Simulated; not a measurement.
Input, command and steps of a relaxation.

```yaml
crystal:
  lattice:
    - [3.8517263772, 0.0, 0.0]
    - [-1.9258631886, 3.3356928911, 0.0]
    - [0.0, 0.0, 7.125747]
  atoms:
    - { symbol: Sr, position: [0.0, 0.0, 0.0] }
    - { symbol: Mn, position: [0.66666667, 0.33333333, 0.387774], spin: 2.18 }
    - { symbol: Mn, position: [0.33333333, 0.66666667, 0.612226], spin: 2.18 }
    - { symbol: P, position: [0.66666667, 0.33333333, 0.705941] }
    - { symbol: P, position: [0.33333333, 0.66666667, 0.294059] }
basis:
  ecutwfc: 420
kpoints:
  mp_grid: { grid: [12, 12, 6] }
hamiltonian:
  xc: pbe
scf:
  occupations: { method: gaussian, width: 0.1 }
output:
  forces: true
  stress: true
  eigenvalues: true
  populations: true
  write_density: true
  write_potential: true
  elf: true
  volumetric_format: npy
magnetization:
  spin_polarized: true
relax:
  adjacent_minimum: "off"
  f_tol: 0.005
  max_steps: 80
  cell: { stress_tol: 0.05 }
```

```bash
dft run input.yaml --threads 2 --pin off --max-ram 5120MiB --backend cpu --events-out ev --progress --plain --runs-dir out
```

Method: DFT PBE, scalar-relativistic, plane waves, PAW.

Of 5 frames 4 are shown, positions in Å and forces in eV/Å; the SCF threshold varies from step to step. Steps run on the plane waves of an earlier cell, with a Pulay correction in the pressure. The basis is chosen afresh for the last frame, the zero of the energies, and at times for earlier ones too; energy and pressure step there, also at an unchanged geometry.

```xyz
5
Lattice="3.8517 0.0000 0.0000 -1.9259 3.3357 0.0000 0.0000 0.0000 7.1257" Properties=species:S:1:pos:R:3:forces:R:3 pbc="T T T" step=1 free_energy_over_end_meV_per_atom=0.17 pressure_GPa=-0.39
Sr    0.0000    0.0000    0.0000    0.0000    0.0000    0.0000
Mn    1.9259    1.1119    2.7632    0.0000    0.0000    0.0534
Mn    0.0000    2.2238    4.3626    0.0000    0.0000   -0.0534
P     1.9259    1.1119    5.0304    0.0000    0.0000   -0.0119
P     0.0000    2.2238    2.0954    0.0000    0.0000    0.0119
5
Lattice="3.8458 0.0000 0.0000 -1.9229 3.3305 0.0000 0.0000 0.0000 7.1215" Properties=species:S:1:pos:R:3:forces:R:3 pbc="T T T" step=2 free_energy_over_end_meV_per_atom=0.02 pressure_GPa=-0.12
Sr    0.0000    0.0000    0.0000    0.0000    0.0000    0.0000
Mn    1.9229    1.1102    2.7648    0.0000    0.0000    0.0153
Mn    0.0000    2.2203    4.3567    0.0000    0.0000   -0.0153
P     1.9229    1.1102    5.0303    0.0000    0.0000   -0.0271
P     0.0000    2.2203    2.0913    0.0000    0.0000    0.0271
5
Lattice="3.8419 0.0000 0.0000 -1.9209 3.3271 0.0000 0.0000 0.0000 7.1285" Properties=species:S:1:pos:R:3:forces:R:3 pbc="T T T" step=3 free_energy_over_end_meV_per_atom=-0.01 pressure_GPa=-0.02
Sr    0.0000    0.0000    0.0000    0.0000    0.0000    0.0000
Mn    1.9209    1.1090    2.7697    0.0000    0.0000   -0.0050
Mn    0.0000    2.2181    4.3588    0.0000    0.0000    0.0050
P     1.9209    1.1090    5.0329    0.0000    0.0000   -0.0019
P     0.0000    2.2181    2.0956    0.0000    0.0000    0.0019
5
Lattice="3.8419 0.0000 0.0000 -1.9209 3.3272 0.0000 0.0000 0.0000 7.1262" Properties=species:S:1:pos:R:3:forces:R:3 pbc="T T T" step=5 free_energy_over_end_meV_per_atom=0.00 pressure_GPa=0.00
Sr    0.0000    0.0000    0.0000    0.0000    0.0000    0.0000
Mn    1.9209    1.1091    2.7682    0.0000    0.0000    0.0005
Mn    0.0000    2.2181    4.3581    0.0000    0.0000   -0.0005
P     1.9209    1.1091    5.0313    0.0000    0.0000   -0.0007
P     0.0000    2.2181    2.0950    0.0000    0.0000    0.0007
```

Time: 100 s on 2 threads of Arm Neoverse V2, on a shared host, peak memory 0.71 GiB.

Only parallel moments were tried here.